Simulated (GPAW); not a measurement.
# PtSe2 (Sudovikovite) (P-3m1) in GPAW: a series of runs

One crystal, PtSe2 (Sudovikovite), is run at these levels: PBEsol, r2SCAN; tasks: equation of state.

All numbers are computed with GPAW 26.7.0; they aren't measurements. Logs are shortened: lines on timing, memory, paths and dates and some standing lists are left out, and cuts for length are marked. The log counts tension as positive stress, the text compression.

## (1) The structure

The structure is trigonal, space group P-3m1 (No. 164). Conventional cell: a = 3.724 Å, b = 3.724 Å, c = 5.062 Å, α = 90.00°, β = 90.00°, γ = 120.00°. Around Pt (site symmetry -3m) lie 6 Se at 2.49 Å. Se (site symmetry 3m) is surrounded by 3 Pt at 2.49 Å.

## (2) Equation of state, PBEsol

Contents of run.py:

```python
from ase import Atoms
from ase.eos import EquationOfState
from ase.io import Trajectory
from ase.units import GPa
from gpaw import GPAW, PW, setup_paths

setup_paths.insert(0, '.')

atoms = Atoms(['Pt', 'Se', 'Se'],
              cell=[[3.724, 0.0, 0.0],
                    [-1.862, 3.2250786037, 0.0],
                    [0.0, 0.0, 5.062]],
              scaled_positions=[[0.0, 0.0, 0.0],
                                [0.6666666667, 0.3333333333, 0.75],
                                [0.3333333333, 0.6666666667, 0.25]],
              pbc=True)

traj = Trajectory('eos.traj', 'w')
volumes, energies = [], []
for x in [0.94, 0.96, 0.98, 1.0, 1.02, 1.04, 1.06]:
    a = atoms.copy()
    a.set_cell(atoms.cell * x**(1 / 3), scale_atoms=True)
    calc = GPAW(mode=PW(600),
                xc='PBEsol',
                kpts={'size': (7, 7, 4), 'gamma': True},
                occupations={'name': 'fermi-dirac', 'width': 0.05},
                nbands=26,
                convergence={'density': 1e-05, 'energy': 1e-05},
                maxiter=150,
                txt=f'eos-{x:.2f}.txt')
    a.calc = calc
    energies.append(a.get_potential_energy(force_consistent=True))
    volumes.append(a.get_volume())
    p = -a.get_stress()[:3].mean() / GPa
    calc.write(f'eos-{x:.2f}.gpw')
    traj.write(a)
    print(f'{x:.2f} {volumes[-1]:10.4f} A^3 {energies[-1]:14.6f} eV {p:9.3f} GPa', flush=True)

v0, e0, B = EquationOfState(volumes, energies, eos='birchmurnaghan').fit()
print(f'V0 = {v0:.4f} A^3, E0 = {e0:.6f} eV, B0 = {B / GPa:.2f} GPa')
```

Potentials or basis: PAW data sets generated in the run's folder for this functional, pw.

The run is started by

```bash
> gpaw-setup -f PBEsol Pt Se
> OMP_NUM_THREADS=1 python run.py
```

Log:

```text
__  _  _
 | _ |_)|_||  |
 |__||  | ||/\| - 26.7.0

Input parameters:
  mode=PW(ecut=600.0),
  convergence={'density': 1e-05, 'energy': 1e-05},
  kpts=MonkhorstPack(size=(7, 7, 4), gamma=True),
  maxiter=150,
  nbands=26,
  occupations=Occupations(name='fermi-dirac', width=0.05),
  xc=XC(name='PBEsol')

Diagonalizing LCAO Hamiltonian
Converting LCAO to pw mode

            Se

        Se

       Pt

Atoms  # Å, Bohr magnetons
|   | symbol |         x |        y |        z |    initial magnetic moments |
|---|--------|-----------|----------|----------|-----------------------------|
| 0 |     Pt |  0.000000 | 0.000000 | 0.000000 | ( 0.0000,  0.0000,  0.0000) |
| 1 |     Se |  1.823989 | 1.053081 | 3.718999 | ( 0.0000,  0.0000,  0.0000) |
| 2 |     Se | -0.000000 | 2.106161 | 1.239666 | ( 0.0000,  0.0000,  0.0000) |

Unit cell  # Å
| periodic |         x |        y |        z |  lengths |     angles |
|----------|-----------|----------|----------|----------|------------|
|      yes |  3.647979 | 0.000000 | 0.000000 | 3.647979 |  90.000000 |
|      yes | -1.823989 | 3.159242 | 0.000000 | 3.647979 |  90.000000 |
|      yes |  0.000000 | 0.000000 | 4.958665 | 4.958665 | 120.000000 |

Number of symmetries: 12
Symmetry operations  # r_c * U_cc + t_c -> r_c
|    | kind |            matrix            |
|----|------|------------------------------|
|  0 |  σ   |  1, 1, 0,  0,-1, 0,  0, 0, 1 |
|  1 |  S6  |  1, 1, 0, -1, 0, 0,  0, 0,-1 |
|  2 |  E   |  1, 0, 0,  0, 1, 0,  0, 0, 1 |
|  3 |  C2  |  1, 0, 0, -1,-1, 0,  0, 0,-1 |
|  4 |  C2  |  0, 1, 0,  1, 0, 0,  0, 0,-1 |
|  5 |  C3  |  0, 1, 0, -1,-1, 0,  0, 0, 1 |
|  6 |  S6  |  0,-1, 0,  1, 1, 0,  0, 0,-1 |
|  7 |  σ   |  0,-1, 0, -1, 0, 0,  0, 0, 1 |
|  8 |  σ   | -1, 0, 0,  1, 1, 0,  0, 0, 1 |
|  9 |  i   | -1, 0, 0,  0,-1, 0,  0, 0,-1 |
| 10 |  C3  | -1,-1, 0,  1, 0, 0,  0, 0, 1 |
| 11 |  C2  | -1,-1, 0,  0, 1, 0,  0, 0,-1 |

BZ-sampling:
  Number of BZ points: 196
  Number of IBZ points: 28

  Monkhorst-Pack size: [7, 7, 4]
  Monkhorst-Pack shift: [0.0, 0.0, 0.125]

K-points  # in reciprocal-cell coordinates
|     |                                coordinates |     weight |
|-----|--------------------------------------------|------------|
|   0 | (  0.00000000,   0.00000000,   0.00000000) | 0.00510204 |
|   1 | (  0.00000000,   0.00000000,   0.25000000) | 0.01020408 |
|   2 | (  0.00000000,   0.00000000,   0.50000000) | 0.00510204 |
|   3 | (  0.14285714,   0.00000000,  -0.25000000) | 0.03061224 |
|   4 | (  0.14285714,   0.00000000,   0.00000000) | 0.03061224 |
|   5 | (  0.14285714,   0.00000000,   0.25000000) | 0.03061224 |
|   6 | (  0.14285714,   0.00000000,   0.50000000) | 0.03061224 |
|   7 | (  0.28571429,  -0.14285714,   0.00000000) | 0.03061224 |
|   8 | (  0.28571429,  -0.14285714,   0.25000000) | 0.06122449 |
|   9 | (  0.28571429,  -0.14285714,   0.50000000) | 0.03061224 |
| ... |                                            |            |
|  27 | (  0.42857143,   0.42857143,   0.50000000) | 0.03061224 |

Plane wave coefficients: 1928
Cutoff: 600.0 eV

Spin-components: 1 (collinear spins)
Bands:           26
Projectors:      16
Spin-degeneracy: 2
Datatype:        complex128

Parallelization:
  kpt:    1
  domain: 1
  band:   1

Density:
  Valence electrons: 28.0
  Components: 1
  Grid points: [21 21 30]
  Charge: 0.0  # |e|

Potential:
  Grid points: [21 21 30]

species:
  Pt:
    name:    Platinum
    Z:       78.0
    valence: 16
    core:    62
    charge:  0.0  # [|e|]
    compensation charges:
      type: gauss
      rc: 0.41  # [Å]
      lmax: 2
    cutoffs:
      filter: 2.26  # [Å]
      core: 2.26  # [Å]
    projectors
    | kind |    occ | energy [eV] | rcut [Å] |
    |------|--------|-------------|----------|
    |   6s |  1.000 |      -5.666 |    1.307 |
    |   5p |  6.000 |     -56.073 |    1.371 |
    |   6p |  0.000 |      -0.783 |    1.371 |
    |   5d |  9.000 |      -6.179 |    1.307 |
    |    s |        |      21.545 |    1.307 |
    |    d |        |      21.032 |    1.307 |

    Using partial waves for Pt as LCAO basis

  Se:
    name:    Selenium
    Z:       34.0
    valence: 6
    core:    28
    charge:  0.0  # [|e|]
    compensation charges:
      type: gauss
      rc: 0.27  # [Å]
      lmax: 2
    cutoffs:
      filter: 1.77  # [Å]
      core: 2.67  # [Å]
    projectors
    | kind |    occ | energy [eV] | rcut [Å] |
    |------|--------|-------------|----------|
    |   4s |  2.000 |     -17.281 |    0.847 |
    |   4p |  4.000 |      -6.511 |    1.005 |
    |    s |        |       9.930 |    0.847 |
    |    p |        |      20.700 |    1.005 |
    |    d |        |       0.000 |    0.847 |

    Using partial waves for Se as LCAO basis

Reference energy: -632352.254211  # eV

eigensolver:
  PPCG
  Converge bands: occupied
  niter=2

density mixing:
  MSR1-Mixer
  Pratt-step length: 0.05
  Maximum mixing coefficient: 0.75
  Old densities: 10
  SVD Regularization: 0.005
  Good broyden scale: 1.0
  Trust region scale: 1.0
  Backstep threshold: 4.0
  History deletion threshold: 6.0
  Fourier metric: weight=20.0, sigma=0.015

occupation numbers:
  Fermi-Dirac:
    width: 0.0500  # eV

poisson solver:
  ecut: 4800.0  # eV

xc functional:
  name: PBEsol with 2 nearest neighbor stencil

convergence criteria:
- Maximum integral of absolute [dens]ity change: 1e-05 electrons / valence electron
- Maximum [total energy] change in last 3 cyles: 1e-05 eV / valence electron
- Maximum integral of absolute [eigenst]ate change: 4e-08 eV^2 / valence electron
maximum number of iterations: 150

SCF iterations
|iter     | |      energy | eigst |  dens |
|---------|-|-------------|-------|-------|
|iter:   1| |  -16.994933 | +0.21 |       |
|iter:   2| |  -16.650884 | -2.07 | -1.13 |
|iter:   3| |  -16.060492 | -1.86 | -1.19 |
|iter:   4| |  -16.027410 | -3.27 | -1.61 |
|iter:   5| |  -16.011028 | -3.44 | -1.88 |
|iter:   6| |  -16.010843 | -4.60 | -2.72 |
|iter:   7| |  -16.010901c| -5.06 | -3.21 |
|iter:   8| |  -16.010907c| -6.53 | -3.99 |
|iter:   9| |  -16.010908c| -7.50c| -4.51 |
|iter:  10| |  -16.010908c| -7.43c| -4.89 |
|iter:  11| |  -16.010908c| -8.25c| -5.71c|

Converged in 11 steps
Energy contributions relative to reference atoms: (reference = -632352.254211)

Energy contributions:
  Kinetic:          21.902311
  Coulomb:         -20.694266
  Zero:             -0.566260
  External:          0.000000
  Xc:              -16.649589
  Entropy:          -0.006207
  Spinorbit:         0.000000
  ----------------------------
  Free energy:     -16.014012
  Extrapolated:    -16.010908

dipole moment: (-6.307283, -10.924534, -17.146867)  # |e|*Ang

Fermi level: 9.146
Eigenvalues  # (at kpt = [0.000, 0.000, 0.000])
| band index |      eig [eV] | occ [0-2] |
|------------|---------------|-----------|
|          0 |       -44.963 |     2.000 |
|        ... |               |           |
|          5 |         1.439 |     2.000 |
|          6 |         2.195 |     2.000 |
|          7 |         2.195 |     2.000 |
|          8 |         4.797 |     2.000 |
|          9 |         4.797 |     2.000 |
|         10 |         6.445 |     2.000 |
[... 8 lines left out ...]
|         19 |        16.457 |     0.000 |
|         20 |        21.197 |     0.000 |
|        ... |               |           |
|         25 |        21.898 |     0.000 |

No gap
No difference between direct/indirect transitions

Stress tensor  # eV/Ang^3
|         x |         y |         z |
|-----------|-----------|-----------|
| -0.085488 |  0.000000 |  0.000000 |
| -0.000000 | -0.085488 | -0.000000 |
|  0.000000 | -0.000000 | -0.053002 |

# Writing to eos-0.94.gpw (mode='')
```

It took 3.4 min on 1 thread of Arm Neoverse V2, shared host; peak memory 0.32 GiB.

What came out:

```yaml
Equilibrium_volume: 20.60 Å³/atom
Bulk_modulus_at_fixed_shape_and_positions: 126 GPa
Pressure_derivative_of_the_bulk_modulus: 4.9
```

Energy against volume, from the lowest point:
```tsv
volume (Å³/atom)	energy (meV/atom)
19.049	53.74
19.455	28.13
19.860	11.25
20.265	2.18
20.671	0.00
21.076	3.99
21.481	13.48
```

Caveat: the cell was scaled at fixed shape and fractional positions, which overstates the stiffness of a crystal with free parameters, most of all of layers and chains. The run has no spin-orbit coupling, so splittings on Pt are missing.

## (3) Equation of state, r2SCAN

Changes to run.py since step 2:

```diff
@@ -4,5 +4,3 @@
 from ase.units import GPa
-from gpaw import GPAW, PW, setup_paths
-
-setup_paths.insert(0, '.')
+from gpaw import GPAW, PW
 
@@ -23,3 +21,3 @@
     calc = GPAW(mode=PW(600),
-                xc='PBEsol',
+                xc='MGGA_X_R2SCAN+MGGA_C_R2SCAN',
                 kpts={'size': (7, 7, 4), 'gamma': True},
```

Potentials or basis: GPAW PAW data sets (gpaw-data 1.2.1), pw.

The run is started by

```bash
> OMP_NUM_THREADS=1 python run.py
```

It took 10 min on 1 thread of Arm Neoverse V2, shared host; peak memory 1.2 GiB.

It converged, with:

```yaml
Equilibrium_volume: "21.03 Å³/atom (rough: see the caveat)"
Bulk_modulus_at_fixed_shape_and_positions: 121 GPa (rough)
```

Energy against volume, from the lowest point:
```tsv
volume (Å³/atom)	energy (meV/atom)
19.049	84.98
19.455	51.59
19.860	27.34
20.265	11.14
20.671	2.32
21.076	0.00
21.481	3.48
```

Caveat: the cell was scaled at fixed shape and fractional positions, which overstates the stiffness of a crystal with free parameters, most of all of layers and chains; the PAW data sets were made with another functional, which shifts forces and pressure a little. The run has no spin-orbit coupling, so splittings on Pt are missing.
